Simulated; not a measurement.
Crystal: NaNiO2.

```
Ni Na O
1.0
     2.66500   -1.43000    0.00000
     2.66500    1.43000    0.00000
    -1.95766    0.00000    5.23600
Ni Na O
1 1 2
Direct
  0.00000 0.00000 0.00000
  0.50000 0.50000 0.50000
  0.72200 0.72200 0.20500
  0.27800 0.27800 0.79500
```

```yaml
Program: an electronic-structure code
Task: relaxation of cell and atoms
Functional: RPBE
Dispersion: D4
Potentials_or_basis: built-in PAW
Cutoff: "420 eV (not typed: the program's choice for these potentials)"
k_mesh: 11 × 11 × 5
Occupations: fermi-dirac, width 0.05 eV
Spin: collinear spin, ferromagnetic start
Starting_moments: "[1.0, 0.0, 0.0, 0.0] μB"
```

At the start: volume 9.98 Å³/atom.

Q: Where does the relaxation end?

A: It ends after 12 steps and the volume is 10.33 Å³/atom (+3.6 %); space group C2/m (No. 12, to 0.05 Å); moment 1.00 μB per cell.

Step by step:
```csv
step,energy change (eV),largest force (eV/Å),volume (Å³)
1,0.0000,0.8202,39.91
2,-0.0332,0.4162,40.32
3,-0.0466,0.0873,40.77
4,-0.0488,0.0685,41.03
5,-0.0501,0.0273,41.15
6,-0.0499,0.0091,41.22
7,-0.0501,0.0001,41.17
8,-0.0556,0.0004,41.17
9,-0.0553,0.0020,41.31
10,-0.0558,0.0020,41.31
11,-0.0557,0.0006,41.34
12,-0.0558,0.0006,41.34
```

Final structure:
```xyz
4
Lattice="2.7347 -1.4287 -0.0116 2.7347 1.4287 -0.0116 -2.0316 0.0000 5.2988" Properties=species:S:1:pos:R:3 pbc="T T T"
Ni    0.0000    0.0000    0.0000
Na    1.7189    0.0000    2.6378
O     3.4836    0.0000    1.0228
O    -0.0458    0.0000    4.2528
```

Caveat: the plane-wave basis is chosen anew once the cell has moved, so the energies of steps on either side of that aren't comparable; the pressure holds a Pulay correction of +0.5 GPa for the finite cutoff; a cell with one magnetic atom can't hold antiferromagnetic order, which such compounds often take; the PAW data sets come from PBE, with cores solved anew for the run's functional, which leaves a small shift of forces and pressure.

The RPBE+D4 cell relaxation behind this (4 atoms in its input) took 58 s on 2 threads of Intel Xeon 6975P-C (Granite Rapids), with a peak memory of 0.62 GiB. Launch command: `dft run input.yaml --threads 2 --pin off --max-ram 5632MiB --backend cpu --events-out ev --progress --plain --runs-dir out`. The host was shared with other jobs. The program was a development build.
